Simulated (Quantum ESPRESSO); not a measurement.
# Mg2Ge (Fm-3m) in Quantum ESPRESSO: notebook

One crystal, Mg2Ge, is run at these levels: PBE; tasks: dielectric tensor.

Everything below comes from runs of Quantum ESPRESSO 7.5. Logs are shortened: lines on timing, memory, paths and dates and some standing lists are left out, and cuts for length are marked.

**1. The structure**

It takes space group Fm-3m (No. 225, cubic). Conventional cell: a = 6.378 Å, b = 6.378 Å, c = 6.378 Å, α = 90.00°, β = 90.00°, γ = 90.00°. Ge (site symmetry m-3m) is surrounded by 8 Mg at 2.76 Å. Mg (site symmetry -43m) is surrounded by 4 Ge at 2.76 Å.

**2. Dielectric tensor, PBE, spin-orbit coupling, no magnetisation**

pw.in reads:

```
&CONTROL
  calculation = 'scf'
  prefix = 'pwscf'
  outdir = './tmp'
  pseudo_dir = './pseudo'
  tprnfor = .true.
  tstress = .true.
  disk_io = 'low'
/
&SYSTEM
  ibrav = 0
  nat = 3
  ntyp = 2
  ecutwfc = 84
  nbnd = 50
  occupations = 'smearing'
  smearing = 'fd'
  degauss = 0.00367493
  noncolin = .true.
  lspinorb = .true.
/
&ELECTRONS
  conv_thr = 6d-10
  electron_maxstep = 120
  mixing_beta = 0.5
/
ATOMIC_SPECIES
Ge    72.6300 Ge.upf
Mg    24.3050 Mg.upf
CELL_PARAMETERS angstrom
   0.0000000000    3.1890000000    3.1890000000
   3.1890000000    0.0000000000    3.1890000000
   3.1890000000    3.1890000000    0.0000000000
ATOMIC_POSITIONS crystal
Ge     0.0000000000    0.0000000000    0.0000000000
Mg     0.7500000000    0.7500000000    0.7500000000
Mg     0.2500000000    0.2500000000    0.2500000000
K_POINTS automatic
4 4 4 1 1 1
```

scf2.in reads:

```
&CONTROL
  calculation = 'scf'
  prefix = 'pwscf'
  outdir = './tmp'
  pseudo_dir = './pseudo'
  tprnfor = .true.
  tstress = .true.
  disk_io = 'low'
/
&SYSTEM
  ibrav = 0
  nat = 3
  ntyp = 2
  ecutwfc = 84
  nbnd = 50
  occupations = 'fixed'
  noncolin = .true.
  lspinorb = .true.
/
&ELECTRONS
  conv_thr = 1d-13
  electron_maxstep = 120
  mixing_beta = 0.5
  startingpot = 'file'
  startingwfc = 'file'
/
ATOMIC_SPECIES
Ge    72.6300 Ge.upf
Mg    24.3050 Mg.upf
CELL_PARAMETERS angstrom
   0.0000000000    3.1890000000    3.1890000000
   3.1890000000    0.0000000000    3.1890000000
   3.1890000000    3.1890000000    0.0000000000
ATOMIC_POSITIONS crystal
Ge     0.0000000000    0.0000000000    0.0000000000
Mg     0.7500000000    0.7500000000    0.7500000000
Mg     0.2500000000    0.2500000000    0.2500000000
K_POINTS automatic
4 4 4 1 1 1
```

ph.in reads:

```
dielectric of Mg2Ge
&INPUTPH
  prefix = 'pwscf'
  outdir = './tmp'
  tr2_ph = 1d-16
  fildyn = 'dyn'
  niter_ph = 60
  alpha_mix(1) = 0.7
  epsil = .true.
  trans = .false.
  zeu = .true.
/
0.0000000000 0.0000000000 0.0000000000
```

Potentials or basis: PseudoDojo 0.4 FR PBE standard.

Run with:

```console
> OMP_NUM_THREADS=1 pw.x -in pw.in > pw.out
> OMP_NUM_THREADS=1 pw.x -in scf2.in > scf2.out
> OMP_NUM_THREADS=1 ph.x -in ph.in > ph.out
```

pw.out:

```text
This program is part of the open-source Quantum ESPRESSO suite
     for quantum simulation of materials; please cite
[... 9 lines left out ...]
     --------------------
     sticks:   dense  smooth     PW     G-vecs:    dense   smooth      PW
     Sum        1675    1675    475                45671    45671    6879

     Using Slab Decomposition

     bravais-lattice index     =            0
     lattice parameter (alat)  =       8.5225  a.u.
     unit-cell volume          =     437.7137 (a.u.)^3
     number of atoms/cell      =            3
     number of atomic types    =            2
     number of electrons       =        34.00
     number of Kohn-Sham states=           50
     kinetic-energy cutoff     =      84.0000  Ry
     charge density cutoff     =     336.0000  Ry
     scf convergence threshold =      6.0E-10
     mixing beta               =       0.5000
     number of iterations used =            8  plain     mixing
     Exchange-correlation= PBE
                           (   1   4   3   4   0   0   0)
     Non magnetic calculation with spin-orbit

     celldm(1)=   8.522527  celldm(2)=   0.000000  celldm(3)=   0.000000
     celldm(4)=   0.000000  celldm(5)=   0.000000  celldm(6)=   0.000000

     crystal axes: (cart. coord. in units of alat)
               a(1) = (   0.000000   0.707107   0.707107 )
               a(2) = (   0.707107   0.000000   0.707107 )
               a(3) = (   0.707107   0.707107   0.000000 )

     reciprocal axes: (cart. coord. in units 2 pi/alat)
               b(1) = ( -0.707107  0.707107  0.707107 )
               b(2) = (  0.707107 -0.707107  0.707107 )
               b(3) = (  0.707107  0.707107 -0.707107 )

     PseudoPot. # 1 for Ge read from file:
     Ge.upf
     Pseudo is Norm-conserving + core correction, Zval = 14.0
     Generated using ONCVPSP code by D. R. Hamann
     Using radial grid of 1578 points, 10 beta functions with:
                l(1) =   0
                l(2) =   0
                l(3) =   1
                l(4) =   1
                l(5) =   1
                l(6) =   1
                l(7) =   2
                l(8) =   2
                l(9) =   2
               l(10) =   2

     PseudoPot. # 2 for Mg read from file:
     Mg.upf
     Pseudo is Norm-conserving, Zval = 10.0
     Generated using ONCVPSP code by D. R. Hamann
     Using radial grid of 1510 points,  6 beta functions with:
                l(1) =   0
                l(2) =   0
                l(3) =   1
                l(4) =   1
                l(5) =   1
                l(6) =   1

     atomic species   valence    mass     pseudopotential
     Ge               14.00    72.63000     Ge( 1.00)
     Mg               10.00    24.30500     Mg( 1.00)

     48 Sym. Ops., with inversion, found

   Cartesian axes

     site n.     atom                  positions (alat units)
         1        Ge     tau(   1) = (   0.0000000   0.0000000   0.0000000  )
         2        Mg     tau(   2) = (   1.0606602   1.0606602   1.0606602  )
         3        Mg     tau(   3) = (   0.3535534   0.3535534   0.3535534  )

     number of k points=    10  Fermi-Dirac smearing, width (Ry)=  0.0037
                       cart. coord. in units 2pi/alat
        k(    1) = (   0.0883883   0.0883883   0.0883883), wk =   0.0312500
        k(    2) = (   0.2651650   0.2651650  -0.0883883), wk =   0.0937500
        k(    3) = (  -0.2651650  -0.2651650   0.4419417), wk =   0.0937500
        k(    4) = (  -0.0883883  -0.0883883   0.2651650), wk =   0.0937500
        k(    5) = (   0.4419417   0.0883883   0.0883883), wk =   0.0937500
        k(    6) = (  -0.0883883  -0.4419417   0.6187184), wk =   0.1875000
        k(    7) = (   0.0883883  -0.2651650   0.4419417), wk =   0.1875000
        k(    8) = (  -0.6187184   0.0883883   0.0883883), wk =   0.0937500
        k(    9) = (   0.2651650   0.2651650   0.2651650), wk =   0.0312500
        k(   10) = (  -0.2651650  -0.2651650   0.7954951), wk =   0.0937500

     Dense  grid:    45671 G-vectors     FFT dimensions: (  50,  50,  50)

     Initial potential from superposition of free atoms

     starting charge      33.9976, renormalised to      34.0000
     Starting wfcs are   38 randomized atomic wfcs +   12 random wfcs

     Self-consistent Calculation

     iteration #  1     ecut=    84.00 Ry     beta= 0.50
     Davidson diagonalization with overlap
     ethr =  1.00E-02,  avg # of iterations =  5.4

     Threshold (ethr) on eigenvalues was too large:
     Diagonalizing with lowered threshold

     Davidson diagonalization with overlap
     ethr =  3.42E-04,  avg # of iterations =  3.2

     total energy              =    -416.22726649 Ry
     estimated scf accuracy    <       0.11526366 Ry

     iteration #  2     ecut=    84.00 Ry     beta= 0.50
     Davidson diagonalization with overlap
     ethr =  3.39E-04,  avg # of iterations =  2.5

     total energy              =    -416.24412995 Ry
     estimated scf accuracy    <       0.00601173 Ry

     iteration #  3     ecut=    84.00 Ry     beta= 0.50
     Davidson diagonalization with overlap
     ethr =  1.77E-05,  avg # of iterations =  6.6

     total energy              =    -416.24449242 Ry
     estimated scf accuracy    <       0.00108366 Ry

     iteration #  4     ecut=    84.00 Ry     beta= 0.50
     Davidson diagonalization with overlap
     ethr =  3.19E-06,  avg # of iterations =  2.7

     total energy              =    -416.24454196 Ry
     estimated scf accuracy    <       0.00004373 Ry

     iteration #  5     ecut=    84.00 Ry     beta= 0.50
     Davidson diagonalization with overlap
     ethr =  1.29E-07,  avg # of iterations =  2.0

     total energy              =    -416.24454590 Ry
     estimated scf accuracy    <       0.00000210 Ry

     iteration #  6     ecut=    84.00 Ry     beta= 0.50
     Davidson diagonalization with overlap
     ethr =  6.19E-09,  avg # of iterations =  2.0

     total energy              =    -416.24454628 Ry
     estimated scf accuracy    <       0.00000010 Ry

     iteration #  7     ecut=    84.00 Ry     beta= 0.50
     Davidson diagonalization with overlap
     ethr =  2.95E-10,  avg # of iterations =  2.0

     total energy              =    -416.24454629 Ry
     estimated scf accuracy    <          8.7E-09 Ry

     iteration #  8     ecut=    84.00 Ry     beta= 0.50
     Davidson diagonalization with overlap
     ethr =  2.56E-11,  avg # of iterations =  2.2

     total energy              =    -416.24454629 Ry
     estimated scf accuracy    <          8.2E-10 Ry

     iteration #  9     ecut=    84.00 Ry     beta= 0.50
     Davidson diagonalization with overlap
     ethr =  2.42E-12,  avg # of iterations =  2.0

     End of self-consistent calculation

          k = 0.0884 0.0884 0.0884 (  5718 PWs)   bands (ev):

   -68.8852 -68.8852 -68.8825 -68.8825 -35.8547 -35.8547 -35.8422 -35.8422
   -35.5666 -35.5666 -35.5666 -35.5666 -35.5537 -35.5537 -35.5537 -35.5537
   -16.8081 -16.8081 -16.8080 -16.8080 -16.2328 -16.2328 -16.2206 -16.2206
   -16.2204 -16.2204  -2.3907  -2.3907   5.8916   5.8916   7.0262   7.0262
     7.1468   7.1468   8.8933   8.8933  10.3302  10.3302  10.3458  10.3458
    10.5409  10.5409  12.5662  12.5662  12.5712  12.5712  13.7484  13.7484
    14.3717  14.3717

          k = 0.2652 0.2652-0.0884 (  5699 PWs)   bands (ev):

   -68.8846 -68.8846 -68.8830 -68.8830 -35.8523 -35.8523 -35.8447 -35.8447
   -35.5658 -35.5658 -35.5625 -35.5625 -35.5580 -35.5580 -35.5546 -35.5546
   -16.8079 -16.8079 -16.8077 -16.8077 -16.2323 -16.2323 -16.2206 -16.2206
   -16.2199 -16.2199  -1.7680  -1.7680   3.7906   3.7906   5.5859   5.5859
     6.8138   6.8138   9.2896   9.2896  10.3981  10.3981  10.5787  10.5787
    11.6866  11.6866  11.9168  11.9168  14.0659  14.0659  14.7696  14.7696
    16.6842  16.6842

          k =-0.2652-0.2652 0.4419 (  5684 PWs)   bands (ev):

   -68.8840 -68.8840 -68.8836 -68.8836 -35.8495 -35.8495 -35.8478 -35.8478
   -35.5636 -35.5636 -35.5618 -35.5618 -35.5588 -35.5588 -35.5570 -35.5570
   -16.8078 -16.8078 -16.8074 -16.8074 -16.2321 -16.2321 -16.2207 -16.2207
   -16.2196 -16.2196  -1.2308  -1.2308   2.5719   2.5719   5.5912   5.5912
     6.2255   6.2255   8.8635   8.8635   9.9261   9.9261  10.5983  10.5983
    12.6634  12.6634  13.5704  13.5704  15.2627  15.2627  15.5890  15.5890
    16.4266  16.4266

          k =-0.0884-0.0884 0.2652 (  5702 PWs)   bands (ev):

   -68.8849 -68.8849 -68.8827 -68.8827 -35.8535 -35.8535 -35.8435 -35.8435
   -35.5670 -35.5670 -35.5637 -35.5637 -35.5567 -35.5567 -35.5533 -35.5533
   -16.8080 -16.8080 -16.8078 -16.8078 -16.2325 -16.2325 -16.2206 -16.2206
   -16.2202 -16.2202  -2.0591  -2.0591   4.7089   4.7089   6.3352   6.3352
     6.4296   6.4296   9.2973   9.2973  10.0028  10.0028  10.6484  10.6484
    11.3181  11.3181  12.5213  12.5213  13.4577  13.4577  14.2074  14.2074
    15.8961  15.8962

          k = 0.4419 0.0884 0.0884 (  5683 PWs)   bands (ev):

   -68.8845 -68.8845 -68.8831 -68.8831 -35.8519 -35.8519 -35.8454 -35.8454
   -35.5677 -35.5677 -35.5609 -35.5609 -35.5595 -35.5595 -35.5528 -35.5528
   -16.8079 -16.8079 -16.8075 -16.8075 -16.2322 -16.2322 -16.2204 -16.2204
   -16.2200 -16.2200  -1.4761  -1.4761   3.6794   3.6794   5.3138   5.3138
     5.7175   5.7175   8.3838   8.3838   9.1337   9.1337  12.0122  12.0122
    12.5020  12.5020  14.4678  14.4678  15.0651  15.0651  15.7508  15.7508
    17.2714  17.2714

          k =-0.0884-0.4419 0.6187 (  5690 PWs)   bands (ev):

   -68.8840 -68.8840 -68.8836 -68.8836 -35.8496 -35.8496 -35.8479 -35.8479
   -35.5663 -35.5663 -35.5645 -35.5645 -35.5560 -35.5560 -35.5543 -35.5543
   -16.8077 -16.8077 -16.8073 -16.8073 -16.2319 -16.2319 -16.2203 -16.2203
   -16.2198 -16.2198  -0.8788  -0.8788   3.1486   3.1486   3.9659   3.9659
     5.0825   5.0825   8.9237   8.9237  10.4993  10.4993  11.3072  11.3072
    13.0138  13.0138  13.9889  13.9889  15.5358  15.5358  17.0690  17.0690
    17.3529  17.3529

          k = 0.0884-0.2652 0.4419 (  5694 PWs)   bands (ev):

   -68.8843 -68.8843 -68.8834 -68.8834 -35.8507 -35.8507 -35.8466 -35.8466
   -35.5659 -35.5659 -35.5617 -35.5617 -35.5589 -35.5589 -35.5546 -35.5546
   -16.8078 -16.8078 -16.8075 -16.8075 -16.2321 -16.2321 -16.2205 -16.2205
   -16.2198 -16.2198  -1.2875  -1.2875   3.1939   3.1939   4.7559   4.7559
     5.9100   5.9100   9.4497   9.4497   9.9483   9.9483  10.9942  10.9942
    12.0797  12.0797  13.8499  13.8499  14.8984  14.8984  15.4437  15.4437
    17.2524  17.2524

          k =-0.6187 0.0884 0.0884 (  5682 PWs)   bands (ev):

   -68.8843 -68.8843 -68.8834 -68.8834 -35.8509 -35.8509 -35.8468 -35.8468
   -35.5681 -35.5681 -35.5638 -35.5638 -35.5566 -35.5566 -35.5524 -35.5524
   -16.8078 -16.8078 -16.8072 -16.8072 -16.2320 -16.2320 -16.2202 -16.2202
   -16.2199 -16.2199  -0.9097  -0.9097   2.9315   2.9315   4.6631   4.6631
     5.3571   5.3571   7.7133   7.7133   8.6593   8.6593  13.7856  13.7856
    13.8880  13.8880  15.5016  15.5016  15.5714  15.5714  17.2035  17.2036
    17.3931  17.3931

          k = 0.2652 0.2652 0.2652 (  5678 PWs)   bands (ev):

   -68.8844 -68.8844 -68.8833 -68.8833 -35.8511 -35.8511 -35.8460 -35.8460
   -35.5630 -35.5630 -35.5628 -35.5628 -35.5577 -35.5577 -35.5575 -35.5575
   -16.8079 -16.8079 -16.8075 -16.8075 -16.2322 -16.2322 -16.2208 -16.2208
   -16.2197 -16.2197  -1.5446  -1.5446   2.9260   2.9260   6.5245   6.5245
     6.6369   6.6369   8.3578   8.3578  10.1636  10.1636  10.1675  10.1675
    12.2553  12.2553  13.7820  13.7820  13.8142  13.8142  14.2332  14.2332
    17.9445  17.9614

          k =-0.2652-0.2652 0.7955 (  5694 PWs)   bands (ev):

   -68.8839 -68.8839 -68.8837 -68.8837 -35.8491 -35.8491 -35.8483 -35.8483
   -35.5647 -35.5647 -35.5640 -35.5640 -35.5566 -35.5566 -35.5558 -35.5558
   -16.8077 -16.8077 -16.8074 -16.8074 -16.2320 -16.2320 -16.2205 -16.2205
   -16.2197 -16.2197  -1.0334  -1.0334   2.9685   2.9685   4.1372   4.1372
     5.9772   5.9772   8.5079   8.5079  11.3656  11.3656  11.6917  11.6917
    12.5804  12.5804  13.3161  13.3161  13.4392  13.4392  15.7719  15.7719
    18.5484  18.5485

     the Fermi energy is     7.4047 ev

!    total energy              =    -416.24454629 Ry
     estimated scf accuracy    <          1.6E-11 Ry
     smearing contrib. (-TS)   =      -0.00001948 Ry
     internal energy E=F+TS    =    -416.24452681 Ry

     The total energy is F=E-TS. E is the sum of the following terms:
     one-electron contribution =    -278.21506883 Ry
     hartree contribution      =     143.35474397 Ry
     xc contribution           =     -75.40200566 Ry
     ewald contribution        =    -205.98219628 Ry

     convergence has been achieved in   9 iterations

     Forces acting on atoms (cartesian axes, Ry/au):

     atom    1 type  1   force =     0.00000000    0.00000000   -0.00000000
     atom    2 type  2   force =    -0.00000000   -0.00000000    0.00000000
     atom    3 type  2   force =     0.00000000    0.00000000   -0.00000000

     Total force =     0.000000     Total SCF correction =     0.000000

     Computing stress (Cartesian axis) and pressure

          total   stress  (Ry/bohr**3)                   (kbar)     P=       11.76
   0.00007995  -0.00000000  -0.00000000           11.76       -0.00       -0.00
  -0.00000000   0.00007995   0.00000000           -0.00       11.76        0.00
  -0.00000000   0.00000000   0.00007995           -0.00        0.00       11.76

=------------------------------------------------------------------------------=
   JOB DONE.
=------------------------------------------------------------------------------=
```

Run time: 5.6 min. Hardware: 1 thread of AMD EPYC 9R45 (Zen 5), shared host; peak memory 0.26 GiB.

What came out:

```
Free energy                             : -5663.2955 eV
Pressure                                : 1.2 GPa
Electronic dielectric tensor (diagonal) : 18.88
Born charges (mean of the diagonal)     : Ge -3.83; Mg +1.78 e
```

Electronic dielectric tensor:
```
18.88  0.00  0.00
 0.00 18.88  0.00
 0.00  0.00 18.88
```

Born effective charge tensors (e):
atom 1, Ge
```
-3.83  0.00  0.00
 0.00 -3.83  0.00
 0.00  0.00 -3.83
```
atom 2, Mg
```
1.78 0.00 0.00
0.00 1.78 0.00
0.00 0.00 1.78
```
atom 3, Mg
```
1.78 0.00 0.00
0.00 1.78 0.00
0.00 0.00 1.78
```

Caveat: the mesh is thin for the dielectric tensor, Born charges and intensities, which usually come out too large; the Born charges break their sum rule by 0.27 e, a sign of too thin a mesh.

(Part 1 of 2 ends here.)
